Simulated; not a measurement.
# FeSb2 (Pnnm): relaxation of cell and atoms with LDA

Aim: the relaxation of cell and atoms of FeSb2 with LDA.

Everything below comes from runs of the program. Logs are shortened: lines on timing, memory, paths and dates and some standing lists are left out, and cuts for length are marked.

### 1 Starting point

Symmetry: Pnnm, No. 58, orthorhombic system. Conventional cell: a = 5.823 Å, b = 6.523 Å, c = 3.194 Å, α = 90.00°, β = 90.00°, γ = 90.00°. Around Sb (site symmetry m) lie 3 Fe at 2.57 to 2.59 Å and 1 Sb at 2.88 Å. Fe (site symmetry 2/m) has 6 Sb at 2.57 to 2.59 Å as nearest neighbours.

### 2 Relaxation of cell and atoms, LDA, collinear spin, ferromagnetic start

Contents of input.yaml:

```yaml
crystal:
  lattice:
    - [5.823, 0.0, 0.0]
    - [0.0, 6.523, 0.0]
    - [0.0, 0.0, 3.194]
  atoms:
    - { symbol: Sb, position: [0.3118, 0.1437, 0.5] }
    - { symbol: Sb, position: [0.6882, 0.8563, 0.5] }
    - { symbol: Sb, position: [0.8118, 0.3563, 0.0] }
    - { symbol: Sb, position: [0.1882, 0.6437, 0.0] }
    - { symbol: Fe, position: [0.5, 0.5, 0.5], spin: 3.0 }
    - { symbol: Fe, position: [0.0, 0.0, 0.0], spin: 3.0 }
hamiltonian:
  xc: lda
  pseudopotentials: { kind: paw }
magnetization:
  spin_polarized: true
kpoints:
  mp_grid: { grid: [5, 4, 8] }
scf:
  occupations: { method: fermi_dirac, width: 0.05 }
output:
  forces: true
  stress: true
  eigenvalues: true
relax:
  f_tol: 0.01
  max_steps: 40
  cell: { stress_tol: 0.05 }
```

Potentials or basis: built-in PAW.

The run is started by

```sh
$ dft run input.yaml --threads 2 --pin off --max-ram 5632MiB --backend cpu --events-out ev --progress --plain --runs-dir out
```

Log:

```text
Warning: RAYON_NUM_THREADS=2 ignored (pool sized by the plan → 2); use --threads N
Engine: dft, x86_64-unknown-linux-gnu
Pseudopotentials: kind: paw
Pseudopotential: Sb, paw, valence charge 15, recommended cutoff 420 eV (normal), Sb.paw
Pseudopotential: Fe, paw, valence charge 16, recommended cutoff 420 eV (normal), Fe.paw
Functional definition: SPW92
  exchange = slater_x
  correlation = pw_c
Crystal: 6 atoms, lattice volume = 121.319 Å³
Basis set: ecut = 420 eV, 2381 PW (Γ)
Bands: 59, of which v1, the nominal top of the filled ones, is band 46 counted from 1 (45 counted from 0)
Symmetry: 8 space group operations
Space group: Pnnm (ITA 58), of the structure as read, at distance tolerance 5.0e-5 Å
Magnetic group: BNS 58.393 (UNI 491), of the structure as read, at distance tolerance 5.0e-5 Å
k-points: 45 of 160
Non-local potential: Sb, projectors of the file, l = 0: 2, l = 1: 2, l = 2: 2, l = 3: 2
Non-local potential: Fe, projectors of the file, l = 0: 3, l = 1: 2, l = 2: 3, l = 3: 1
PAW form: soft (Blöchl's): semilocal exchange-correlation on the pseudo side does not see the compensation charge
PAW frozen core: Sb, regenerated for the run's functional, and the local potential with it (the file was generated under x = pbe(κ = 0.804, μ = 0.2195149727645171), c = pbe(β = 0.06672455060314922))
PAW frozen core: Fe, regenerated for the run's functional, and the local potential with it (the file was generated under x = pbe(κ = 0.804, μ = 0.2195149727645171), c = pbe(β = 0.06672455060314922))
PAW one-centre angular grid: Sb, 590 points (default); XC on 64 Gauss nodes
PAW one-centre angular grid: Fe, 590 points (default); XC on 64 Gauss nodes
Initial density: superposition of atomic densities (chi_scale 0.1, normalization cell)
Starting moments: Σ|m| = 6 μB on 2 of 6 sites
Initial wavefunctions: pseudopotential atomic-orbital guess
Functional: x = slater, c = lda
iter 1 solved again at ethr=2.12e-3 eV; its pass at ethr=3.10e-3 eV (dr2=1.95e0 eV) is discarded
SCF iter   1: F=—  HF=-34180.552630 eV  |F-HF|=—  |Δ(HF+E_count)|=         —  Δρ=2.96e-2 (↑2.96e-2 ↓2.71e-2)  dr2=1.98e0  dr2_m=5.96e-1  M=3.766 μB ∫|m|=5.486 μB  β_m=0.30  ethr=2.12e-3  ⟨swp⟩=1.6  Hψ=27048  notcnv=0
Mixer restart at iter 1: flushing history
preconditioner: auto → Kerker (q_TF=auto, 2.605 Å⁻¹)  [metal: Δε(μ)=0.010 eV  Ē_g=20.776 eV  σ=0.050 eV  W_gap=0.05  n_scr=38 (ndim 8)  ℏωp=29.4 eV  f_vac=0.000  D(μ)=4.95/eV (n_scr^D=38)]
spin=Collinear: Kerker preconditioning applied to the charge; magnetization (m = ρ↑ − ρ↓) channel mixes plain (no charge-response kernel on spin).
SCF iter   2: F=—  HF=-34181.285788 eV  |F-HF|=—  |Δ(HF+E_count)|=   7.33e-1  Δρ=2.93e-2 (↑2.14e-2 ↓2.93e-2)  dr2=2.03e0  dr2_m=5.36e-1  M=3.500 μB ∫|m|=5.236 μB  β_m=0.65  ethr=2.12e-3  ⟨swp⟩=1.6  Hψ=5678  notcnv=0
SCF iter   3: F=—  HF=-34182.836238 eV  |F-HF|=—  |Δ(HF+E_count)|=    1.55e0  Δρ=2.82e-2 (↑1.68e-2 ↓2.82e-2)  dr2=1.65e0  dr2_m=4.68e-1  M=3.100 μB ∫|m|=4.720 μB  β_m=0.35  ethr=2.12e-3  ⟨swp⟩=2.8  Hψ=7116  notcnv=0  defer=22
SCF iter   4: F=—  HF=-34183.418939 eV  |F-HF|=—  |Δ(HF+E_count)|=   5.83e-1  Δρ=2.03e-2 (↑2.03e-2 ↓1.49e-2)  dr2=3.37e-1  dr2_m=3.01e-1  M=2.455 μB ∫|m|=4.010 μB  β_m=0.49  ethr=1.79e-3  ⟨swp⟩=2.5  Hψ=7450  notcnv=0  defer=419
SCF iter   5: F=—  HF=-34183.527144 eV  |F-HF|=—  |Δ(HF+E_count)|=   1.08e-1  Δρ=1.97e-2 (↑1.97e-2 ↓7.56e-3)  dr2=8.48e-1  dr2_m=4.68e-2  M=1.720 μB ∫|m|=2.765 μB  β_m=0.80  ethr=3.66e-4  ⟨swp⟩=3.2  Hψ=9124  notcnv=0  defer=422
SCF iter   6: F=—  HF=-34183.661790 eV  |F-HF|=—  |Δ(HF+E_count)|=   1.35e-1  Δρ=6.20e-3 (↑4.33e-3 ↓6.20e-3)  dr2=5.16e-3  dr2_m=2.87e-2  M=1.744 μB ∫|m|=2.698 μB  β_m=0.90  ethr=3.66e-4  ⟨swp⟩=3.0  Hψ=9706  notcnv=0  defer=423
SCF iter   7: F=—  HF=-34183.964893 eV  |F-HF|=—  |Δ(HF+E_count)|=         —  Δρ=4.27e-2 (↑4.27e-2 ↓4.11e-2)  dr2=5.25e-2  dr2_m=1.90e0  M=0.309 μB ∫|m|=0.738 μB  β_m=1.00  ethr=5.60e-6  ⟨swp⟩=2.1  Hψ=10035  notcnv=0  defer=423
Mixer restart at iter 7: flushing history
SCF iter   8: F=—  HF=-34183.753400 eV  |F-HF|=—  |Δ(HF+E_count)|=   2.11e-1  Δρ=1.33e-2 (↑3.70e-3 ↓1.33e-2)  dr2=1.29e-1  dr2_m=7.54e-2  M=0.155 μB ∫|m|=0.362 μB  β_m=0.90  ethr=5.43e-5  ⟨swp⟩=2.2  Hψ=10235  notcnv=0  defer=423
SCF iter   9: F=—  HF=-34183.794980 eV  |F-HF|=—  |Δ(HF+E_count)|=   4.16e-2  Δρ=1.34e-2 (↑1.34e-2 ↓3.31e-3)  dr2=1.94e-1  dr2_m=3.36e-2  M=0.050 μB ∫|m|=0.150 μB  β_m=0.84  ethr=5.43e-5  ⟨swp⟩=3.0  Hψ=11576  notcnv=0  defer=424
SCF iter  10: F=—  HF=-34183.776682 eV  |F-HF|=—  |Δ(HF+E_count)|=   1.83e-2  Δρ=8.34e-3 (↑3.05e-3 ↓8.34e-3)  dr2=1.23e-1  dr2_m=8.31e-3  M=0.053 μB ∫|m|=0.125 μB  β_m=0.75  ethr=5.43e-5  ⟨swp⟩=3.0  Hψ=10683  notcnv=0  defer=424
SCF iter  11: F=—  HF=-34183.756292 eV  |F-HF|=—  |Δ(HF+E_count)|=   2.04e-2  Δρ=1.12e-3 (↑2.36e-4 ↓1.12e-3)  dr2=7.91e-4  dr2_m=3.68e-4  M=0.013 μB ∫|m|=0.032 μB  β_m=0.88  ethr=5.43e-5  ⟨swp⟩=2.1  Hψ=10519  notcnv=0  defer=424
[... 100 lines left out ...]
SCF iter  11: F=—  HF=-34183.982738 eV  |F-HF|=—  |Δ(HF+E_count)|=  1.16e-10  Δρ=1.31e-7 (↑1.31e-7 ↓1.31e-7)  dr2=8.83e-11  dr2_m=8.19e-19  M=-0.000 μB ∫|m|=0.000 μB  β_m=0.90  ethr=1.00e-12  ⟨swp⟩=2.0  Hψ=5824  notcnv=0
SCF iter  12: F=-34183.982738 eV  HF=-34183.982738 eV  |F-HF|=2.91e-11  |Δ(HF+E_count)|=  1.46e-11  Δρ=7.33e-8 (↑7.33e-8 ↓7.32e-8)  dr2=2.82e-11  dr2_m=4.47e-19  M=-0.000 μB ∫|m|=0.000 μB  ethr=1.00e-12  ⟨swp⟩=3.0  Hψ=16225  notcnv=0
the starting moments were not kept: the SCF closed with an absolute magnetisation of 2.2e-9 μB, where they sum to 6 μB in size (2 sites). That is at most 0.1 of that sum. Measured as dr2_m measures the in/out step, that magnetisation stands 2.4e-18 eV from none, at or under the dr2_threshold of 6.0e-11 eV: it is no larger than a step whose dr2_m would equal this threshold.
SCF 6 converged in 12 iterations: F = -34183.982738 eV  dr2 = 2.82e-11
relax step   6: F+E_penalty+E_count = -34183.98273849 eV  Δ(F+E_penalty+E_count) = +3.558e-3 eV  max|allowed force component| = 4.438e-3 eV/Å  Δτ_max = 0.0000 Å  P = -0.006 GPa  Ω = 113.128 Å³  stress off target by 4.68e-2 GPa  SCF on the basis re-selected at this cell (its energy is not comparable with the rows above)  (12 SCF iters)
basis re-selected at this cell: Δ(F+E_penalty+E_count) = +3.558e-3 eV, ΔP = -0.010 GPa vs the last step (what re-selecting the basis moved, of the pressure what is left beyond the Pulay correction that the steps carried, after the strain that the cell walked since its last selection, with what the two solves' SCF thresholds leave and, on support functions, any second-order correction that the steps lacked; it is no measure of the basis error at this ecutwfc). This SCF's stress stands 4.68e-2 GPa from its target on what of the cell is left free (relax.cell.stress_tol is 5.00e-2 GPa) and its largest allowed force component is 4.44e-3 eV/Å (relax.f_tol is 1.00e-2 eV/Å): within both
SCF converged after 12 iterations
Magnetization: -0.0000 μB (46.0000 up, 46.0000 down)
Absolute magnetization: 0.0000 μB (∫|ρ↑−ρ↓|, with the PAW one-centre terms)
Spin contamination: 0.0000 ħ² per cell (⟨S²⟩ above its minimum at these occupations)
Per-site moments (μB) at R_I (Å): [(6.775479892602376e-11, 1.0342916265182598), (6.775480378325242e-11, 1.0342916265182598), (6.77547080213272e-11, 1.0342916265182598), (6.775481365794214e-11, 1.0342916265182598), (-7.751094530973714e-10, 1.0342916265182598), (-7.751094421949677e-10, 1.0342916265182598)]
Free energy (F): -34183.982738 eV
Harris-Foulkes:  -34183.982738 eV  (|F-HF|=2.91e-11)
Internal energy: -34183.965210 eV  (E = F + TS)
E sigma→0 (E₀):  -34183.973974 eV
Entropy (-TS):   -0.017529 eV (-2.921 meV/atom)
Fermi energy:    14.465650 eV
--- Per-component energies (eV) ---
  E_band       = -918.817172
  E_kinetic    = 1559.051003
  E_local      = -10687.237089  (includes V_loc(G=0)·N_el)
  E_nonlocal   = 1913.295605
  E_hartree    = 4794.784776
  E_xc         = -794.032897
  E_vxc        = -703.563879  (∫ρ·V_xc dr)
  E_paw        = -20324.164003  (= ΣΔE_a)
  E_vpaw       = -2589.933516  (= ΣTr[D̂ρ^β])
  E_aug_tail   = 0.001619  (compensation charges beyond the density's cutoff)
  E_ewald      = -10648.702589
  E_core_change = 3.038365  (= ΣΔE_core)
  E_smearing   = -0.017529  (= −TS)
  E_closure    = -0.000000  (closes the sum)
  Σ components = -34183.982738   (vs F -34183.982738, Δ=0.00e0)
--- Forces (eV/Å), atoms counted from 1 ---
  atom   1  Sb    -0.00443786     0.00160990    -0.00000000
  atom   2  Sb     0.00443786    -0.00160990     0.00000000
  atom   3  Sb    -0.00443786    -0.00160990     0.00000000
  atom   4  Sb     0.00443786     0.00160990     0.00000000
  atom   5  Fe     0.00000000     0.00000000     0.00000000
  atom   6  Fe     0.00000000    -0.00000000     0.00000000
  max |Σ_I F_I| component: 5.05e-29 eV/Å
--- Stress (GPa, compression-positive) ---
        0.014690       0.000000      -0.000000
        0.000000       0.015327       0.000000
       -0.000000       0.000000      -0.046849
  P = ⅓ Tr σ = -0.0056 GPa (-0.056 kbar)
--- Band table (eV; the first three rows and the last of 90) ---
  k-point 0 ↑: bands = ["-71.1336", "-71.1335", "-37.7932", "-37.7930", "-37.7025", "-37.7025", "-37.4003", "-37.4002", "-14.3047", "-14.2927", "-14.2219", "-14.2185", "-14.1717", "-14.1450", "-14.1247", "-14.1174", "-14.1082", "-14.1059", "-14.0984", "-14.0839", "-14.0826", "-14.0794", "-14.0653", "-14.0595", "-14.0540", "-14.0216", "-14.0214", "-13.9968", "1.3768", "4.3332", "4.5781", "5.0290", "8.2707", "9.3518", "10.6471", "11.3770", "11.4191", "12.2896", "12.9107", "13.2769", "13.2931", "13.2935", "13.8217", "14.1052", "14.1330", "14.2189", "15.6178", "16.8854", "18.4557", "18.9458", "19.0173", "19.9428", "20.6659", "20.9581", "21.2961", "22.1076", "22.9523", "24.2099", "24.2176"]
  k-point 1 ↑: bands = ["-71.1334", "-71.1333", "-37.7970", "-37.7968", "-37.7022", "-37.7021", "-37.3999", "-37.3999", "-14.2840", "-14.2733", "-14.1966", "-14.1934", "-14.1804", "-14.1560", "-14.1306", "-14.1147", "-14.1102", "-14.1018", "-14.0954", "-14.0920", "-14.0904", "-14.0820", "-14.0714", "-14.0699", "-14.0513", "-14.0209", "-14.0189", "-13.9970", "1.6262", "4.5476", "4.7938", "5.2295", "8.5436", "9.5649", "10.7361", "11.4713", "11.6077", "12.4009", "12.6852", "13.2581", "13.2595", "13.2970", "13.7915", "13.9411", "14.0322", "14.1950", "15.2771", "15.7554", "17.8690", "18.1501", "19.1963", "19.2864", "19.3471", "19.4085", "20.9450", "21.9413", "23.6426", "24.1625", "24.2108"]
  k-point 2 ↑: bands = ["-71.1328", "-71.1327", "-37.8063", "-37.8061", "-37.7013", "-37.7013", "-37.3992", "-37.3991", "-14.2393", "-14.2329", "-14.1983", "-14.1806", "-14.1454", "-14.1359", "-14.1330", "-14.1321", "-14.1100", "-14.1092", "-14.0979", "-14.0951", "-14.0903", "-14.0885", "-14.0819", "-14.0763", "-14.0447", "-14.0214", "-14.0134", "-13.9977", "2.3675", "5.1404", "5.4254", "5.8115", "9.3341", "10.1245", "10.8762", "11.2193", "11.6435", "11.9991", "12.6958", "12.9050", "12.9724", "13.1596", "13.6278", "13.6754", "13.7379", "14.0823", "14.4660", "15.6928", "15.7507", "16.4950", "16.7911", "18.7164", "19.1075", "19.6446", "19.8053", "21.4891", "21.9122", "22.6345", "23.0619"]
  k-point 44 ↓: bands = ["-71.1319", "-71.1319", "-37.8193", "-37.8193", "-37.7001", "-37.7001", "-37.3980", "-37.3980", "-14.2201", "-14.2201", "-14.1898", "-14.1898", "-14.1673", "-14.1673", "-14.1375", "-14.1375", "-14.1282", "-14.1282", "-14.0778", "-14.0778", "-14.0459", "-14.0459", "-14.0331", "-14.0331", "-14.0256", "-14.0256", "-14.0096", "-14.0096", "5.4777", "5.4777", "6.7611", "6.7611", "8.7611", "8.7611", "9.3309", "9.3309", "12.1023", "12.1023", "12.3300", "12.3300", "13.3508", "13.3508", "13.5035", "13.5035", "14.5067", "14.5067", "14.6744", "14.6744", "16.7033", "16.7033", "17.2532", "17.2532", "18.2737", "18.2737", "19.5626", "19.5626", "20.2870", "20.2870", "21.5871"]
--- Relaxed structure (5 steps of the walk, 5 accepted, 1 SCFs on fresh bases) ---
  F+E_penalty+E_count = -34183.98273849 eV   max|allowed force component| = 4.438e-3 eV/Å   (the final SCF, on the basis selected at the relaxed cell)
  cell:  # Å, volume = 113.1276 Å³
    - [5.725041535002483, 1.8193966634909666e-33, -1.1326856192538534e-34]
    - [2.0381117011766398e-33, 6.374838912693993, 4.5758383329919115e-33]
    - [8.698224714676563e-34, 2.2405683942321273e-33, 3.0997078161754046]
  atoms:
    - { symbol: Sb, position: [0.3083017668313473, 0.1463548172882668, 0.49999999999999994] }
    - { symbol: Sb, position: [0.6916982331686529, 0.8536451827117328, 0.49999999999999994] }
    - { symbol: Sb, position: [0.8083017668313471, 0.3536451827117331, -5.972212856914647e-34] }
    - { symbol: Sb, position: [0.19169823316865273, 0.6463548172882668, -1.0042353708410802e-33] }
    - { symbol: Fe, position: [0.5, 0.4999999999999999, 0.49999999999999994] }
    - { symbol: Fe, position: [1.4895444581631508e-19, 4.432325300160476e-20, 2.387357626389954e-34] }
```

Wall time 6.7 min (2 threads of AMD EPYC (Zen 3), shared host); peak memory 0.76 GiB.

What came out:

- Free energy: -34183.9827 eV
- Relaxed volume: 18.85 Å³/atom
- Relaxed cell: a = 5.725 Å, b = 6.375 Å, c = 3.100 Å, α = 90.00°, β = 90.00°, γ = 90.00°
- Space group after relaxing (to 0.05 Å): Pnnm (No. 58)
- Energy gained by relaxing: 37.8 meV/atom
- Ionic steps: 6
- Pressure after relaxing: 0.0 GPa
- Largest force after relaxing: 0.005 eV/Å
- Band gap on the k mesh: none (metal or under the smearing width)
- Net moment: 0.00 μB per cell
- Absolute moment: 0.00 μB per cell

Forces on the atoms (eV/Å):
```
Sb  -0.004  0.002  0.000
Sb   0.004 -0.002  0.000
Sb  -0.004 -0.002  0.000
Sb   0.004  0.002  0.000
Fe   0.000  0.000  0.000
Fe   0.000  0.000  0.000
```

The path:
| step | energy change (eV) | largest force (eV/Å) | volume (Å³) |
| --- | --- | --- | --- |
| 1 | 0.0000 | 0.3683 | 121.32 |
| 2 | -0.1713 | 0.0905 | 109.28 |
| 3 | -0.2241 | 0.0452 | 113.71 |
| 4 | -0.2301 | 0.0113 | 113.31 |
| 5 | -0.2305 | 0.0048 | 113.13 |
| 6 | -0.2269 | 0.0047 | 113.13 |

Final structure:
```xyz
6
Lattice="5.7250 0.0000 0.0000 0.0000 6.3748 0.0000 0.0000 0.0000 3.0997" Properties=species:S:1:pos:R:3 pbc="T T T"
Sb    1.7650    0.9330    1.5499
Sb    3.9600    5.4419    1.5499
Sb    4.6276    2.2544    0.0000
Sb    1.0975    4.1204    0.0000
Fe    2.8625    3.1874    1.5499
Fe    0.0000    0.0000    0.0000
```

Caveat: the starting moments collapsed, and a magnetic state may lie lower; the plane-wave basis is chosen anew once the cell has moved, so the energies of steps on either side of that aren't comparable; the PAW data sets come from PBE, with cores solved anew for the run's functional, which leaves a small shift of forces and pressure; the starting moments weren't kept.
